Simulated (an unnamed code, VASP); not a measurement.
# Si54C55 (start site: C_i (4-fold void)) in two plane-wave programs

Aim: how closely do two programs agree when they are given the same cell, functional and k mesh? The cell is taken from a series of runs on this material, whose earlier steps may have relaxed, scaled, displaced or heated it; both programs get it as it stands.

Method: plane waves, with VASP 6.6.1 beside it; r2SCAN, in the unnamed code.

## (1) Set-up

The cell holds 109 atoms: 54 Si and 55 C. Cell: a = 9.236 Å, b = 9.236 Å, c = 15.108 Å, α = 90.0°, β = 90.0°, γ = 120.0°. It derives from SiC (SiC (P6_3mc)). Nearest the centre at fractional (0.667, 0.667, 0.125): C109 at 1.31 Å, Si46 at 1.87 Å, Si52 at 1.87 Å, Si54 at 1.93 Å, Si28 at 2.09 Å, C106 at 2.17 Å, C108 at 2.22 Å, C102 at 2.22 Å.

## (2) the unnamed code: single point, r2SCAN

The unnamed code runs on its PAW soft_1 files.

A single point takes one fixed geometry, so differences don't come from the geometry; what else differs is listed under the comparison.

input.yaml reads:

```yaml
crystal:
  checkpoint: "../q0.relax.run"
  host: checkpoint
basis:
  ecutwfc: 500
  xc_grid: 2
hamiltonian:
  xc: r2scan
  pseudopotentials: { kind: paw, paw: { folder: soft_1 } }
kpoints:
  mp_grid: { grid: [2, 2, 2], shift: [0.5, 0.5, 0.5] }
scf:
  occupations: { method: fermi_dirac, width: 0.01 }
  max_iter: 100
output:
  forces: true
  eigenvalues: true
  charged_corrections:
    epsilon: [7.09, 7.09, 7.35]
    static_epsilon: [10.43, 10.43, 10.95]
    defect_position: [0.666667, 0.666667, 0.124613]
  eigenstates: { localisation: true }
  populations: true
  band_densities: [{ bands: [v1, v1] }, { bands: [c1, c1] }]
  write_density: true
  write_potential: true
  volumetric_format: npy
checkpoint:
  read: "../q0.relax.run"
  write: "../q0.point.run"
  compress: false
  write_wavefunctions: false
  write_every: 100000
```

Started as:

```bash
> dft run input.yaml --threads 4 --pin off --max-ram 15073MiB --backend cpu --events-out ev --progress --plain --runs-dir out
```

Numbers of over 12 decimals in the logs are rounded to 6 here.

What it wrote:

```text
crystal.checkpoint: the structure is that of <dir>, a `relax` run, at its step 22: its result, under r2scan at a charge of 0 e; 109 atoms read, 0 with a starting moment; crystal.structure_sha256 for this input is
Engine: dft, aarch64-unknown-linux-gnu
Pseudopotentials: kind: paw
Pseudopotential: Si, paw, valence charge 4, recommended cutoff 500 eV (meta_gga), soft_1/Si.paw
Pseudopotential: C, paw, valence charge 4, recommended cutoff 500 eV (meta_gga), soft_1/C.paw
Functional definition: r2SCAN
  parameter k0 = 0.174
  parameter k1 = 0.065
  parameter a1 = 4.9479
  exchange = r2scan_x(k0 = k0, k1 = k1, a1 = a1)
  correlation = r2scan_c
Crystal: 109 atoms, lattice volume = 1116.095 Å³
Basis set: ecut = 500 eV, 28399 PW (Γ), exchange–correlation on 144×144×240 points (8 copies of the dense FFT grid, shifted against one another)
Bands: 327, of which v1, the nominal top of the filled ones, is band 218 counted from 1 (217 counted from 0)
Symmetry: 1 space group operations
Space group: P1 (ITA 1), of the structure as read, at distance tolerance 1.0e-4 Å
k-points: 4 of 8 (time reversal used)
Non-local potential: Si, projectors of the file, l = 0: 2, l = 1: 2, l = 2: 1
Non-local potential: C, projectors of the file, l = 0: 2, l = 1: 2, l = 2: 1
PAW form: soft (Blöchl's): semilocal exchange-correlation on the pseudo side does not see the compensation charge
PAW frozen core: Si, regenerated for the run's functional (the file was generated under x = pbe(κ = 0.804, μ = 0.219515), c = pbe(β = 0.066725))
PAW frozen core: C, regenerated for the run's functional (the file was generated under x = pbe(κ = 0.804, μ = 0.219515), c = pbe(β = 0.066725))
PAW one-centre angular grid: Si, 302 points (default); XC on 160 Gauss nodes
PAW one-centre angular grid: C, 302 points (default); XC on 219 of its mesh's 2255 points in the sphere
Initial density: read from a saved state, or passed on in memory by an earlier SCF of this step, an earlier step, the calling program or the single point that the run made first
Stability of the state it starts from, as read at its close in the unpolarized treatment: not read negative (Ritz values of 1 − χ₀K, real part plus size of imaginary part, from 0.95 to 1.6, by its mixing steps under no symmetry)
Initial wavefunctions: pseudopotential atomic-orbital guess — the wavefunctions supplied were not used: k-point sampling differs
Functional: x = r2scan, c = r2scan; τ floored in thin density (d = 2e-4 eV/Å³)
iter 1 solved again at ethr=1.82e-5 eV; its pass at ethr=3.10e-3 eV (dr2=7.95e-2 eV) is discarded
SCF iter   1: F=—  HF=-48376.679994 eV  |F-HF|=—  |Δ(HF+E_count)|=         —  Δρ=3.09e-3  dr2=7.68e-2  dr2_τ=4.63e-3  ethr=1.82e-5  ⟨swp⟩=9.0  Hψ=9766  notcnv=0  defer=1
preconditioner: auto → Resta (q_TF=auto, 2.333 Å⁻¹)  ε∞=4.3  [insulator: Δε(μ)=0.961 eV  Ē_g=12.779 eV  σ=0.010 eV  W_gap=1.00  n_scr=244 (ndim 8)  ℏωp=23.2 eV  f_vac=0.000  D(μ)=0.00/eV (n_scr^D=0)  ε∞_Penn≈4.3]
SCF iter   2: F=—  HF=-48376.681796 eV  |F-HF|=—  |Δ(HF+E_count)|=   1.80e-3  Δρ=1.68e-3  dr2=1.85e-2  dr2_τ=5.48e-4  ethr=1.76e-5  ⟨swp⟩=4.8  Hψ=2472  notcnv=0
SCF iter   3: F=—  HF=-48376.686483 eV  |F-HF|=—  |Δ(HF+E_count)|=   4.69e-3  Δρ=3.70e-4  dr2=1.05e-3  dr2_τ=7.82e-5  ethr=4.25e-6  ⟨swp⟩=4.2  Hψ=2627  notcnv=0
SCF iter   4: F=—  HF=-48376.686897 eV  |F-HF|=—  |Δ(HF+E_count)|=   4.14e-4  Δρ=5.02e-5  dr2=2.88e-5  dr2_τ=2.68e-6  ethr=2.40e-7  ⟨swp⟩=2.0  Hψ=2180  notcnv=0
SCF iter   5: F=—  HF=-48376.686407 eV  |F-HF|=—  |Δ(HF+E_count)|=   4.90e-4  Δρ=1.90e-5  dr2=5.66e-6  dr2_τ=6.06e-7  ethr=6.61e-9  ⟨swp⟩=3.0  Hψ=2184  notcnv=0
SCF iter   6: F=—  HF=-48376.686407 eV  |F-HF|=—  |Δ(HF+E_count)|=   2.10e-8  Δρ=3.50e-6  dr2=1.21e-7  dr2_τ=9.02e-9  ethr=1.30e-9  ⟨swp⟩=3.0  Hψ=2184  notcnv=0
SCF iter   7: F=-48376.686407 eV  HF=-48376.686407 eV  |F-HF|=1.24e-10  |Δ(HF+E_count)|=   5.75e-8  Δρ=7.44e-7  dr2=6.03e-9  dr2_τ=5.33e-10  ethr=2.29e-11  ⟨swp⟩=14.2  Hψ=9482  notcnv=0
SCF 1 converged in 7 iterations: F = -48376.686407 eV  dr2 = 6.03e-9
  greatest PAW one-centre occupation: 0.725 electrons in one spin orbital (limit 2), on the C atom at site 108 (counted from 0), in its partial waves of l = 0
SCF converged after 7 iterations
Free energy (F): -48376.686407 eV
Harris-Foulkes:  -48376.686407 eV  (|F-HF|=1.24e-10)
Internal energy: -48376.686407 eV  (E = F + TS)
E sigma→0 (E₀):  -48376.686407 eV
Fermi energy:    11.089019 eV
--- Per-component energies (eV) ---
  E_band       = 1410.438445
  E_kinetic    = 7335.717549
  E_local      = -5263.708082  (includes V_loc(G=0)·N_el)
  E_nonlocal   = 2403.487570
  E_hartree    = 1793.674326
  E_xc         = -5531.700039
  E_vxc        = -6436.226016  (∫ρ·V_xc dr)
  E_paw        = -33578.908546  (= ΣΔE_a)
  E_vpaw       = -516.015754  (= ΣTr[D̂ρ^β])
  E_aug_tail   = 0.000801  (compensation charges beyond the density's cutoff)
[...]
k-point 3: bands = [... 214 lower, 9.1700, 9.2482, 9.3892, 10.4812, 11.5647, 12.1863, 12.2596, 12.7383, ... 105 higher]
--- Löwdin populations: 109 sites ---
  site symbol       q [e]
     0     Si      2.9282
     1     Si      2.9324
     2     Si      2.9431
     3     Si      2.9412
     4     Si      2.9438
     5     Si      2.9485
     6      C      4.9879
     7      C      4.9836
     8      C      4.9763
     9      C      4.9710
    10      C      4.9752
    11      C      4.9710
    12     Si      2.9284
    13     Si      2.9287
    14     Si      2.9440
    15     Si      2.9406
    16     Si      2.9387
    17     Si      2.9460
    18      C      4.9837
    19      C      4.9912
    20      C      4.9764
    21      C      4.9877
    22      C      4.9776
    23      C      4.9741
[...]
101     Si      2.8542
   102      C      5.0096
   103      C      4.9920
   104      C      4.9776
   105      C      4.9649
   106      C      4.9754
   107      C      4.9728
   108      C      4.3567
  spilling = 0.010402 (of n_electrons = 436.000000)
--- Band densities, each state counted as filled ---
  window                                       electrons  max residual (eV)  cut levels
  bands: [v1, v1]                               2.000000             1.6e-9           0
  bands: [c1, c1]                               2.000000             8.5e-5           0
```

Wall time 3.4 min (4 threads of Arm Neoverse V2, shared host); peak memory 8.1 GiB.

## (3) VASP: single point, r2SCAN

The same cell, functional, mesh and smearing now go to VASP, with its own data sets.

Lines of VASP's logs that name or quote its potential files are left out.

INCAR reads:

```
SYSTEM = Si54C55
PREC = Accurate
ENCUT = 580
EDIFF = 1E-06
NELM = 120
ISMEAR = -1
SIGMA = 0.01
LREAL = Auto
ALGO = Normal
METAGGA = R2SCAN
LASPH = .TRUE.
NBANDS = 296
LORBIT = 11
LWAVE = .FALSE.
LCHARG = .FALSE.
ISIF = 2
ISYM = 0
GGA_COMPAT = .FALSE.
EFERMI = MIDGAP
LMIXTAU = .TRUE.
KPAR = 4
```

POSCAR reads:

```
Si54C55
1.0
    9.2359949282      0.0000000000      0.0000000000
   -4.6179974641      7.9986062370      0.0000000000
    0.0000000000      0.0000000000     15.1078644027
Si C
54 55
Direct
    0.1133961869      0.2229130818      0.8314583620
    0.2219395815      0.1115204580      0.3341167652
[... 1 atom line left out ...]
    0.1114061695      0.2221307280      0.1681800990
[... 1 atom line left out ...]
    0.0021338533      0.0012427892      0.9995715116
[... 1 atom line left out ...]
    0.2178755744      0.4430942593      0.3383636416
[... 1 atom line left out ...]
    0.1110871930      0.5559967756      0.1679975048
[... 5 atom lines left out ...]
    0.1100241283      0.8883776312      0.1668302057
[... 1 atom line left out ...]
    0.0022820222      0.6663790363      0.9994807431
[... 3 atom lines left out ...]
    0.4437923017      0.2220154519      0.1682289529
[... 2 atom lines left out ...]
    0.4521539521      0.5590574792      0.8338768205
    0.5572939038      0.4421610687      0.3394721267
[... 1 atom line left out ...]
    0.4435052143      0.5550565465      0.1965917329
[... 1 atom line left out ...]
    0.3271399891      0.3238635686      0.9936028026
[... 1 atom line left out ...]
    0.5575281305      0.7831438597      0.3392847597
[... 1 atom line left out ...]
    0.4436563845      0.8883970119      0.1680333280
[... 1 atom line left out ...]
    0.3260416505      0.6687495897      0.9931740560
[... 1 atom line left out ...]
    0.8885033820      0.1117096637      0.3338048204
[... 1 atom line left out ...]
    0.7778916789      0.2223976357      0.1666470030
[... 1 atom line left out ...]
    0.6686308692      0.0000450780      0.9987919870
    0.7838166702      0.5578999755      0.8313949292
    0.8885243577      0.4447967880      0.3336973531
[... 1 atom line left out ...]
    0.7750460462      0.5553975186      0.1661939752
[... 1 atom line left out ...]
    0.6693360670      0.3345108069      0.9988669273
    0.7835210749      0.8913672394      0.8315713621
    0.8880885264      0.7779819058      0.3334768227
[... 1 atom line left out ...]
    0.7757851651      0.8869922785      0.1664281527
[... 1 atom line left out ...]
    0.6764707458      0.6708150642      0.9968755993
[... 3 atom lines left out ...]
    0.2215091773      0.1107523178      0.2091285877
[... 1 atom line left out ...]
    0.1132149102      0.2238289879      0.0430087743
[... 3 atom lines left out ...]
    0.2157894935      0.4417814645      0.2144592153
[... 1 atom line left out ...]
    0.1122915759      0.5551910090      0.0427249668
[... 3 atom lines left out ...]
    0.2215520341      0.7780942981      0.2090393294
[... 1 atom line left out ...]
    0.1127023283      0.8894044924      0.0416812059
[... 5 atom lines left out ...]
    0.4460530678      0.2254641279      0.0421168247
[... 3 atom lines left out ...]
    0.5576163663      0.4379732088      0.2170856855
[... 1 atom line left out ...]
    0.4404299827      0.5550279001      0.0083061986
[... 3 atom lines left out ...]
    0.5582594873      0.7868973497      0.2166603458
[... 1 atom line left out ...]
    0.4453963650      0.8865618958      0.0420440304
[... 3 atom lines left out ...]
    0.8879935397      0.1107148670      0.2086779925
[... 1 atom line left out ...]
    0.7780045007      0.2218876127      0.0415517905
[... 3 atom lines left out ...]
    0.8880411962      0.4447677097      0.2084848018
[... 1 atom line left out ...]
    0.7819526042      0.5545888664      0.0402495990
    0.6798705695      0.6723511944      0.8701956994
    0.6667677261      0.6676685624      0.3769000142
[... 1 atom line left out ...]
    0.8871953003      0.7771990243      0.2082943511
[... 1 atom line left out ...]
    0.7812859813      0.8933507131      0.0402396193
    0.5161819443      0.5892693429      0.0896294455
```

KPOINTS reads:

```
Points of the shifted mesh
8
Reciprocal
 0.2500000000  0.2500000000  0.2500000000 1
 0.2500000000  0.2500000000  0.7500000000 1
 0.2500000000  0.7500000000  0.2500000000 1
 0.2500000000  0.7500000000  0.7500000000 1
 0.7500000000  0.2500000000  0.2500000000 1
 0.7500000000  0.2500000000  0.7500000000 1
 0.7500000000  0.7500000000  0.2500000000 1
 0.7500000000  0.7500000000  0.7500000000 1
```

The projector-augmented-wave data sets are Si and C (PBE family, release 64).

Started as:

```bash
> mpirun -np 8 vasp_std
```

What it wrote:

```text
[banner, memory and clock lines left out]
running    8 mpi-ranks, on    1 nodes
[...]
|                                                                             |
|           W    W    AA    RRRRR   N    N  II  N    N   GGGG   !!!           |
|           W    W   A  A   R    R  NN   N  II  NN   N  G    G  !!!           |
|           W    W  A    A  R    R  N N  N  II  N N  N  G       !!!           |
|           W WW W  AAAAAA  RRRRR   N  N N  II  N  N N  G  GGG   !            |
|           WW  WW  A    A  R   R   N   NN  II  N   NN  G    G                |
|           W    W  A    A  R    R  N    N  II  N    N   GGGG   !!!           |
|                                                                             |
|     For optimal performance we recommend to set                             |
|       NCORE = 2 up to number-of-cores-per-socket                            |
|     NCORE specifies how many cores store one orbital (NPAR=cpu/NCORE).      |
|     This setting can greatly improve the performance of VASP for DFT.       |
[...]
|               ----> ADVICE to this user running VASP <----                  |
|                                                                             |
|     You enforced a specific xc type in the INCAR file but a different       |
|     [... a line on the potential file left out ...]
|     I HOPE YOU KNOW WHAT YOU ARE DOING!                                     |
|                                                                             |

 LDA part: xc-table for (None), standard interpolation
 POSCAR, INCAR and KPOINTS ok, starting setup
[...]
entering main loop
       N       E                     dE             d eps       ncg     rms          rms(c)
DAV:   1     0.124011464473E+04    0.12401E+04   -0.22052E+05  4736   0.151E+03
DAV:   2    -0.104112082580E+04   -0.22812E+04   -0.21519E+04  5760   0.257E+02
DAV:   3    -0.120693184073E+04   -0.16581E+03   -0.16384E+03  5760   0.637E+01
DAV:   4    -0.121078584335E+04   -0.38540E+01   -0.38349E+01  5744   0.105E+01
[...]
DAV:  24    -0.104687540594E+04   -0.46673E-05   -0.25842E-06  3392   0.384E-03    0.905E-03
DAV:  25    -0.104687540856E+04   -0.26215E-05   -0.15662E-06  2768   0.251E-03    0.536E-03
DAV:  26    -0.104687540936E+04   -0.79640E-06   -0.10070E-06  2816   0.185E-03
   1 F= -.10468754E+04 E0= -.10468754E+04  d E =-.286065E-21
```

OUTCAR, selected parts (step 3):

```text
  FREE ENERGIE OF THE ION-ELECTRON SYSTEM (eV)
  ---------------------------------------------------
  free  energy   TOTEN  =     -1046.8754093586 eV

  energy  without entropy=    -1046.8754093586  energy(sigma->0) =    -1046.87540936
```

The run ends at a pressure of 1.85 GPa, with forces up to 0.36 eV/Å.

## (4) Side by side

Known differences besides the potentials themselves: VASP keeps PBE cores, the unnamed code makes them for the functional; the cutoff is 500 eV in the unnamed code and 580 eV in VASP (PREC = Accurate, projectors in real space). Total energies have different zeros and are not compared.

Both answers:

```
              quantity  unnamed  VASP  difference
gap on the k mesh (eV)   0.950  0.969      -0.020
```

Forces on 8 of the 109 atoms, those with the largest forces and the largest differences (eV/Å; atoms numbered as in POSCAR):

```
atom         unnamed x, y, z            VASP x, y, z
 Si6    -0.093, 0.100, 0.084    -0.094, 0.101, 0.086
Si28    -0.005, 0.026, 0.010    0.004, 0.027, -0.047
Si30   -0.082, 0.092, -0.012   -0.083, 0.112, -0.015
 C60  -0.031, -0.056, -0.106  -0.030, -0.058, -0.106
 C64   0.085, -0.010, -0.066   0.096, -0.004, -0.065
 C84    0.197, -0.291, 0.021   0.134, -0.325, -0.086
C108    0.118, -0.043, 0.062    0.116, -0.045, 0.061
C109   -0.090, 0.219, -0.061    -0.057, 0.236, 0.085
```

The forces differ by 12 meV/Å r.m.s., which is 24.3 % of the r.m.s. force of 0.049 eV/Å (both taken over all components). A gap on the mesh is an upper bound, since the band edges may lie between its points.

## (5) Outcome

```yaml
r_m_s_force_difference_single_point_r2scan: 12 meV/Å
```

What this shows: The r.m.s. force difference is 12 meV/Å (single point, r2SCAN), at about the 12 meV/Å picked in this series as the mark of a large difference. Such differences can come from data sets, numerical settings and the points named under the comparisons, not from the functional's error against experiment.

[Lines on the potential files, build, host, timing and source positions are cut from VASP's logs without a mark.]

[Logs are printed without paths, hosts, clocks, repeated set-up lines and the standing remarks that a program may print on its own settings, such as how far it seeks lower states.]

[Hosts, paths, dates, database ids (printed as entryN), source tags and the programs' standing remarks are cut or masked in the printed files.]

[VASP runs that did not converge can be left out without a line of their own.]
